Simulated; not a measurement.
ZrO2, 9 atoms in the cell. The typed cell holds 9 atoms: a = 5.421 Å, b = 5.426 Å, c = 5.743 Å, α = 107.33°, β = 107.32°, γ = 110.93°. The cell comes from a database or a generator and needn't be the stable form of this composition.

| Item | Value |
| --- | --- |
| Program | unnamed code |
| Task | single point |
| Functional | PBE |
| Potentials or basis | built-in PAW |
| Cutoff | 420 eV (not typed: the program's choice for these potentials) |
| k mesh | 6 × 6 × 6 |
| Occupations | gaussian, width 0.011 eV |
| Spin | no spin polarisation |

Potentials or basis: built-in PAW.

Command:

```console
$ dft run input.yaml --threads 4 --pin off --max-ram 11264MiB --backend cpu --events-out ev --progress --plain --runs-dir out
```

Hardware: 4 threads of Arm Neoverse V2, with other jobs on the host.

Q: Estimate the wall time of this run.

A: It took 12 s on 4 threads of Arm Neoverse V2 (shared host), peak memory 0.78 GiB. Counts: scf iterations 7, plane waves 2605, k points 112, bands 45.
